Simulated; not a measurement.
Crystal: CuO.

```
CELL_PARAMETERS angstrom
2.34185 -1.71130 0.00000
-1.49182 -1.71130 -5.05787
2.34185 5.13390 0.00000
ATOMIC_POSITIONS crystal
Cu 0.32133 0.95658 0.29054
Cu 0.67867 0.04342 0.70946
Cu 0.32256 0.52186 0.68365
Cu 0.67744 0.47814 0.31635
O 0.41767 0.70732 0.00990
O 0.41393 0.79268 0.65850
O 0.22494 0.34817 0.07342
O 0.94346 0.15183 0.25818
```

The cell isn't the ideal one: a zone-boundary wave of random shape, sigma 0.4 Å.

Base run:

* Program: an electronic-structure code
* Functional: LDA
* Potentials or basis: built-in PAW
* Cutoff: 420 eV (not typed: the program's choice for these potentials)
* k mesh: 9 × 5 × 5
* Occupations: fermi-dirac, width 0.05 eV
* Spin: no spin polarisation
* Hubbard terms: Cu d U = 6 eV

Its results: band gap on the k mesh none (metal or under the smearing width); pressure 43.2 GPa; largest force 15.939 eV/Å.

Question: After a change of settings the same cell gave: band gap on the k mesh none (metal or under the smearing width); pressure 41.8 GPa; largest force 15.579 eV/Å. Which change was it?
A. hubbard terms from Cu d U = 6 eV to Cu d U = 8 eV
B. hubbard terms from Cu d U = 6 eV to Cu d U = 4 eV
C. hubbard terms from Cu d U = 6 eV to none; hubbard projectors from ortho-atomic (the default) to none

Answer: B.

Caveats: the pressure on the cell as given is tens of GPa; the run has no spin polarisation; U without spin polarisation on a metal has little footing; the PAW data sets come from PBE, with cores solved anew for the run's functional, which leaves a small shift of forces and pressure; forces of over 1 eV/Å show positions far from the minimum, so gaps and moduli don't describe the material at rest.

Wall time of the runs with 8 atoms in the input: LDA band structure, 39 s; LDA+U band structure (7 runs), 48 to 57 s each. They ran on 4 threads of Arm Neoverse V2. Launch command: `dft run input.yaml --threads 4 --pin off --max-ram 11264MiB --backend cpu --events-out ev --progress --plain --runs-dir out`. Each time covers all that its run computed. The hosts were shared, so the times are rough. The program was a development build.
